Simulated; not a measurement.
# CuCl: stress in a strained cell

CuCl is deformed so: equal xx and yy strain of +3 %. What stress and forces result, by LAPW, PAW and all-electron datasets made for the crystal?

Computed with an electronic-structure code (DFT PBE, scalar-relativistic, unless a step's input says otherwise).

**1. The system as given**

The structure is hexagonal, space group P6_3mc (No. 186). Conventional cell: a = 3.910 Å, b = 3.910 Å, c = 6.420 Å, α = 90.00°, β = 90.00°, γ = 120.00°. Around Cu (site symmetry 3m) lie 4 Cl at 2.38 to 2.47 Å. Cl (site symmetry 3m) has 4 Cu at 2.38 to 2.47 Å as nearest neighbours.

Coordinates:

```xyz
4
Lattice="3.9100 0.0000 0.0000 -1.9550 3.3862 0.0000 0.0000 0.0000 6.4200" Properties=species:S:1:pos:R:3 pbc="T T T"
Cu    0.0000    2.2574    0.0000
Cu    1.9550    1.1287    3.2100
Cl    0.0000    2.2574    2.4717
Cl    1.9550    1.1287    5.6817
```

Atoms are numbered in the order of the input: Cu1, Cu2, Cl3, Cl4.

**2. The deformed structure**

Space group P6_3mc before, P6_3mc after.

**3. LAPW, all electrons**

Contents of input.yaml:

```yaml
crystal:
  lattice:
    - [4.0273002993, 0.0, 0.0]
    - [-2.0136501497, 3.4877443679, 0.0]
    - [0.0, 0.0, 6.42]
  atoms:
    - { symbol: Cu, position: [0.3333333333, 0.6666666667, 0.0] }
    - { symbol: Cu, position: [0.6666666667, 0.3333333333, 0.5] }
    - { symbol: Cl, position: [0.3333333333, 0.6666666667, 0.385] }
    - { symbol: Cl, position: [0.6666666667, 0.3333333333, 0.885] }
kpoints:
  mp_grid: { grid: [12, 12, 7] }
  band_path:
    path:
      - [0.0, 0.0, 0.0]
      - [0.5, 0.0, 0.0]
      - [0.3333333333, 0.3333333333, 0.0]
      - [0.0, 0.0, 0.0]
      - [0.0, 0.0, 0.5]
      - [0.5, 0.0, 0.5]
      - [0.3333333333, 0.3333333333, 0.5]
      - [0.0, 0.0, 0.5]
      - [0.5, 0.0, 0.5]
    npoints: 5
scf:
  occupations: { method: fermi_dirac, width: 0.03 }
hamiltonian:
  xc: pbe
  pseudopotentials: { kind: all_electron, lapw: { basis_error: 0.001 } }
output:
  forces: true
  stress: true
  eigenvalues: true
```

Launch:

```
dft run input.yaml --threads 1 --pin off --max-ram 6144MiB --backend cpu --events-out ev --progress --plain --runs-dir out
```

The program printed, shortened:

```text
LAPW: plane waves up to 8.303 Å⁻¹, error target 1.0e-3 eV per atom; small_component_spin mean_spin; Cl in spheres of 1.098 Å, 15 of its electrons in bands, Dirac shells []; Cu in spheres of 1.342 Å, 19 of its electrons in bands, Dirac shells []
[...]
Pseudopotentials: kind: all_electron
Pseudopotential: Cu, LAPW, valence charge 19, Koelling and Harmon's equation, gaussian nucleus
Pseudopotential: Cl, LAPW, valence charge 15, Koelling and Harmon's equation, gaussian nucleus
Functional definition: PBE
[...]
Crystal: 4 atoms, lattice volume = 90.177 Å³
Basis set: ecut = 262.63915302493643 eV, 857 PW (Γ), exchange–correlation at level 2
Bands: 41, of which v1, the nominal top of the filled ones, is band 34 counted from 1 (33 counted from 0)
Symmetry: 12 space group operations
Space group: P63mc (ITA 186), of the structure as read, at distance tolerance 4.5e-5 Å
k-points: 76 of 1008 (time reversal used)
[...]
SCF iter   1: F=—  HF=-115186.370575 eV  |F-HF|=—  |Δ(HF+E_count)|=         —  Δρ=2.15e-2  dr2=7.01e-1  ethr=1.03e-3  ⟨swp⟩=2.0  Hψ=21051  notcnv=0
[...]
the basis was enlarged: its passes take 419.4 KiB over the memory plan, 1 of 1 planned eigensolver slots
[...]
SCF iter  10: F=-115185.997275 eV  HF=-115185.997275 eV  |F-HF|=9.46e-9  |Δ(HF+E_count)|=   9.82e-9  Δρ=2.87e-6  dr2=1.31e-8  ethr=2.99e-10  ⟨swp⟩=3.0  Hψ=9999  notcnv=0
[...]
NSCF: frozen V_eff on 41 k-points
SCF converged after 10 iterations
Free energy (F): -115185.997275 eV
[...]
E sigma→0 (E₀):  -115185.997272 eV
Entropy (-TS):   -0.000007 eV (-0.002 meV/atom)
Fermi energy:    6.296680 eV
[...]
--- Forces (eV/Å), atoms counted from 1 ---
  atom   1  Cu    -0.00000000    -0.00000000     0.01672258
  atom   2  Cu     0.00000000     0.00000000     0.01672258
  atom   3  Cl     0.00000000    -0.00000000    -0.01672160
  atom   4  Cl     0.00000000     0.00000000    -0.01672160
[...]
--- Stress (GPa, compression-positive) ---
       -4.590803       0.000000       0.000000
        0.000000      -4.590803      -0.000000
        0.000000      -0.000000      -3.587656
  P = ⅓ Tr σ = -4.2564 GPa (-42.564 kbar)
--- Band table (eV; the first three rows and the last of 76) ---
[...]
```

Run time: 2.9 min. Hardware: 1 thread of Arm Neoverse V1, shared host; peak memory 0.6 GiB.

This run gives: pressure -4.26 GPa; gap 0.36 eV, direct at Γ; largest force 0.017 eV/Å.

**4. PAW with frozen cores**

Contents of input.yaml:

```yaml
crystal:
  lattice:
    - [4.0273002993, 0.0, 0.0]
    - [-2.0136501497, 3.4877443679, 0.0]
    - [0.0, 0.0, 6.42]
  atoms:
    - { symbol: Cu, position: [0.3333333333, 0.6666666667, 0.0] }
    - { symbol: Cu, position: [0.6666666667, 0.3333333333, 0.5] }
    - { symbol: Cl, position: [0.3333333333, 0.6666666667, 0.385] }
    - { symbol: Cl, position: [0.6666666667, 0.3333333333, 0.885] }
kpoints:
  mp_grid: { grid: [12, 12, 7] }
scf:
  occupations: { method: fermi_dirac, width: 0.03 }
hamiltonian:
  xc: pbe
  pseudopotentials: { kind: paw }
output:
  forces: true
  stress: true
  eigenvalues: true
  efg: { contact_densities: true }
  write_density: true
  write_potential: true
  elf: true
  volumetric_format: npy
```

Launch:

```
dft run input.yaml --threads 1 --pin off --max-ram 6144MiB --backend cpu --events-out ev --progress --plain --runs-dir out
```

The program printed:

```text
Engine: dft
Pseudopotentials: kind: paw
Pseudopotential: Cu, paw, valence charge 19, recommended cutoff 420 eV (normal)
Pseudopotential: Cl, paw, valence charge 7, recommended cutoff 420 eV (normal)
Functional definition: PBE
  parameter kappa = 0.804
  parameter beta = 0.06672455060314922
  exchange = pbe_x(kappa = kappa, mu = beta*pi^2/3)
  correlation = pbe_c(beta = beta)
Crystal: 4 atoms, lattice volume = 90.177 Å³
Basis set: ecut = 420 eV, 1785 PW (Γ), exchange–correlation on 54×54×90 points (8 copies of the dense FFT grid, shifted against one another)
Bands: 32, of which v1, the nominal top of the filled ones, is band 26 counted from 1 (25 counted from 0)
Symmetry: 12 space group operations
Space group: P63mc (ITA 186), of the structure as read, at distance tolerance 4.5e-5 Å
k-points: 76 of 1008 (time reversal used)
Non-local potential: Cu, projectors of the file, l = 0: 3, l = 1: 2, l = 2: 3, l = 3: 1
Non-local potential: Cl, projectors of the file, l = 0: 2, l = 1: 2, l = 2: 2
PAW form: soft (Blöchl's): semilocal exchange-correlation on the pseudo side does not see the compensation charge
PAW one-centre angular grid: Cu, 590 points (default); XC on 64 Gauss nodes
PAW one-centre angular grid: Cl, 110 points (default); XC on 64 Gauss nodes
Initial density: superposition of atomic densities (neutral atoms: chi_scale 0, normalization atom), corrected by the library's trained network
Initial wavefunctions: pseudopotential atomic-orbital guess
Functional: x = pbe(κ = 0.804, μ = 0.2195149727645171), c = pbe(β = 0.06672455060314922)
SCF iter   1: F=—  HF=-15410.692622 eV  |F-HF|=—  |Δ(HF+E_count)|=         —  Δρ=2.22e-3  dr2=2.70e-3  ethr=1.77e-3  ⟨swp⟩=6.4  Hψ=10378  notcnv=0  defer=1
preconditioner: auto → Resta (q_TF=auto, 2.489 Å⁻¹)  ε∞=7.7  [insulator: Δε(μ)=0.387 eV  Ē_g=9.043 eV  σ=0.030 eV  W_gap=0.99  n_scr=22 (ndim 8)  ℏωp=23.5 eV  f_vac=0.183  D(μ)=0.00/eV (n_scr^D=0)  ε∞_Penn≈7.7]
SCF iter   2: F=—  HF=-15410.692989 eV  |F-HF|=—  |Δ(HF+E_count)|=   3.67e-4  Δρ=1.27e-3  dr2=7.31e-4  ethr=5.19e-6  ⟨swp⟩=2.5  Hψ=5471  notcnv=0  defer=138
SCF iter   3: F=—  HF=-15410.692658 eV  |F-HF|=—  |Δ(HF+E_count)|=   3.31e-4  Δρ=4.87e-4  dr2=1.85e-4  ethr=1.41e-6  ⟨swp⟩=2.0  Hψ=4110  notcnv=0  defer=138
SCF iter   4: F=—  HF=-15410.692666 eV  |F-HF|=—  |Δ(HF+E_count)|=   7.49e-6  Δρ=1.28e-4  dr2=2.22e-5  ethr=3.55e-7  ⟨swp⟩=2.6  Hψ=3372  notcnv=0  defer=138
SCF iter   5: F=—  HF=-15410.692675 eV  |F-HF|=—  |Δ(HF+E_count)|=   9.20e-6  Δρ=6.92e-5  dr2=4.70e-6  ethr=4.27e-8  ⟨swp⟩=2.0  Hψ=3495  notcnv=0  defer=138
SCF iter   6: F=—  HF=-15410.692678 eV  |F-HF|=—  |Δ(HF+E_count)|=   2.88e-6  Δρ=2.25e-5  dr2=4.54e-7  ethr=9.04e-9  ⟨swp⟩=2.0  Hψ=3444  notcnv=0  defer=138
SCF iter   7: F=-15410.692678 eV  HF=-15410.692678 eV  |F-HF|=5.65e-8  |Δ(HF+E_count)|=   3.07e-7  Δρ=5.80e-6  dr2=3.58e-8  ethr=1.92e-10  ⟨swp⟩=12.1  Hψ=18435  notcnv=0
SCF 1 converged in 7 iterations: F = -15410.692678 eV  dr2 = 3.58e-8
SCF converged after 7 iterations
Free energy (F): -15410.692678 eV
Harris-Foulkes:  -15410.692678 eV  (|F-HF|=5.65e-8)
Internal energy: -15410.692671 eV  (E = F + TS)
E sigma→0 (E₀):  -15410.692675 eV
Entropy (-TS):   -0.000008 eV (-0.002 meV/atom)
Fermi energy:    6.008077 eV
--- Per-component energies (eV) ---
  E_band       = -1100.813718
  E_kinetic    = 920.451137
  E_local      = -12160.217220  (includes V_loc(G=0)·N_el)
  E_nonlocal   = 878.421167
  E_hartree    = 5345.194922
  E_xc         = -385.290499
  E_vxc        = -464.347986  (∫ρ·V_xc dr)
  E_paw        = -4681.082182  (= ΣΔE_a)
  E_vpaw       = -965.496221  (= ΣTr[D̂ρ^β])
  E_aug_tail   = 0.000754  (compensation charges beyond the density's cutoff)
  E_ewald      = -5328.170750
  E_smearing   = -0.000008  (= −TS)
  E_closure    = -0.000000  (closes the sum)
  Σ components = -15410.692678   (vs F -15410.692678, Δ=0.00e0)
--- Forces (eV/Å), atoms counted from 1 ---
  atom   1  Cu    -0.00000000     0.00000000     0.01650524
  atom   2  Cu     0.00000000     0.00000000     0.01650524
  atom   3  Cl     0.00000000     0.00000000    -0.01648260
  atom   4  Cl    -0.00000000    -0.00000000    -0.01648260
  max |Σ_I F_I| component: 4.53e-5 eV/Å
--- Stress (GPa, compression-positive) ---
       -4.616399       0.000000      -0.000000
        0.000000      -4.616399      -0.000000
        0.000000      -0.000000      -3.607056
  P = ⅓ Tr σ = -4.2800 GPa (-42.800 kbar)
--- PAW observables at the nuclei: V_zz in 10²¹ V/m², potentials from the cell's mean, atoms counted from 1 ---
  atom   1  Cu V_zz =    +0.296370   η = 0.0000   by run symmetry: allowed
            electrostatic potential = -3752.859458 V   contact ρ = 147531.414928 e/Å³
  atom   2  Cu V_zz =    +0.296370   η = 0.0000   by run symmetry: allowed
            electrostatic potential = -3752.859458 V   contact ρ = 147531.414928 e/Å³
  atom   3  Cl V_zz =    -1.107794   η = 0.0000   by run symmetry: allowed
            electrostatic potential = -1773.205841 V   contact ρ = 24095.475665 e/Å³
  atom   4  Cl V_zz =    -1.107794   η = 0.0000   by run symmetry: allowed
            electrostatic potential = -1773.205841 V   contact ρ = 24095.475665 e/Å³
--- Band table (eV; the first three rows and the last of 76) ---
  k-point 0: bands = ["-104.9479", "-104.9478", "-62.3817", "-62.3817", "-62.3817", "-62.3817", "-62.3795", "-62.3793", "-10.6499", "-10.3126", "-0.0616", "1.2542", "1.2542", "1.3304", "1.3304", "1.4988", "4.5760", "4.5760", "4.7432", "4.7432", "4.7880", "5.4068", "5.4068", "5.6375", "5.7917", "5.7917", "6.1522", "8.1476", "12.2801", "12.2919", "12.2919", "12.8722"]
  k-point 1: bands = ["-104.9479", "-104.9478", "-62.3817", "-62.3817", "-62.3817", "-62.3817", "-62.3795", "-62.3793", "-10.6340", "-10.3302", "-0.0033", "1.2574", "1.2574", "1.3260", "1.3260", "1.3888", "4.5868", "4.5868", "4.7384", "4.7384", "4.8286", "5.4225", "5.4225", "5.5341", "5.7703", "5.7703", "6.4004", "8.1393", "12.1174", "12.3008", "12.3008", "12.6196"]
  k-point 2: bands = ["-104.9479", "-104.9478", "-62.3817", "-62.3817", "-62.3817", "-62.3817", "-62.3794", "-62.3793", "-10.5891", "-10.3789", "0.1666", "1.1105", "1.2666", "1.2666", "1.3141", "1.3141", "4.6159", "4.6159", "4.7224", "4.7224", "4.9378", "5.3855", "5.4691", "5.4691", "5.7115", "5.7115", "6.9087", "8.0808", "11.7725", "12.0941", "12.3456", "12.3456"]
  k-point 75: bands = ["-104.9478", "-104.9478", "-62.3818", "-62.3818", "-62.3818", "-62.3817", "-62.3794", "-62.3794", "-10.2564", "-10.2564", "0.0857", "0.0857", "0.6790", "0.7747", "1.4265", "1.4265", "4.5149", "4.5449", "4.7227", "4.7227", "4.8861", "4.9046", "4.9046", "4.9155", "5.1813", "5.1813", "9.8961", "9.8961", "11.3172", "11.4593", "11.4593", "11.6423"]
```

Wall time 30 s (1 thread of Arm Neoverse V1, shared host); peak memory 0.45 GiB.

Result: pressure -4.28 GPa; gap on the k mesh 0.36 eV; largest force 0.017 eV/Å; Vzz Cu1 0.30 (η = 0.00), Cl3 -1.11 (η = 0.00) (10²¹ V/m²).

Density in a lattice plane of the grid's cell (edges 4.03 and 6.42 Å, at 0.333 of the third edge), which holds Cu and Cl.

Values in e/Å³, 12 rows by 8 columns:
```
 0.19  0.11  0.12  0.31  1.39  0.87  1.48  0.91
 0.14  0.05  0.07  0.24  1.20  1.40  1.64  0.76
 0.06  0.02  0.03  0.10  0.41  0.90  0.75  0.27
 0.04  0.02  0.02  0.06  0.17  0.29  0.27  0.12
 0.07  0.05  0.05  0.11  0.80  5.95  3.62  0.35
 0.15  0.14  0.13  0.19  2.89 47.51 23.86  0.88
 0.19  0.25  0.23  0.19  0.81  5.98  3.63  0.37
 0.14  0.21  0.19  0.12  0.12  0.19  0.18  0.11
 0.06  0.09  0.09  0.05  0.04  0.05  0.04  0.04
 0.04  0.05  0.05  0.03  0.03  0.03  0.03  0.03
 0.07  0.09  0.09  0.07  0.11  0.17  0.16  0.09
 0.15  0.15  0.15  0.17  0.56  1.18  1.00  0.38
```
Columns run along the first of these edges and rows up along the second, over one cell in 8 and 12 even steps from the bottom left corner. Atoms in the plane (fractional): Cu at (0.67, 0.50), Cl at (0.67, 0.89).

ELF in the same plane.

Ten even steps from ' ' (0.01) to '@' (0.88):
```
::........::++%%@@@@%%##@@@@@@**
--..    ..::**@@@@%%==--##@@@@##
==..    ..--##@@@@%%++++##@@@@%%
--..      ::**%%@@@@@@@@@@@@%%**
..        ..--**%%@@@@@@@@%%##==
            ..::--========--::..
              ................  
            ......::::::::......
....::::........::--**##==::....
..--====--::....::++@@@@**::....
::++****++--....::--**##==::....
--**####**==::....::::::::......
==**####**++::................::
--++****++==::..  ........  ....
..::------::..                  
  ........                      
                                
  ........    ..::--======::..  
..............--**##%%%%%%##==::
............--**@@@@@@@@@@@@##==
```
Columns run along the first of these edges and rows up along the second, over one cell in 16 and 20 even steps from the bottom left corner. Atoms in the plane (fractional): Cu at (0.67, 0.50), Cl at (0.67, 0.89).

Both are smooth fields of the valence electrons: close to the nuclei they are not physical.

Outside the cores ELF peaks at 0.88 in the shell around Cl, 0.7 Å from Cl.

(Part 1 of 2 ends here.)
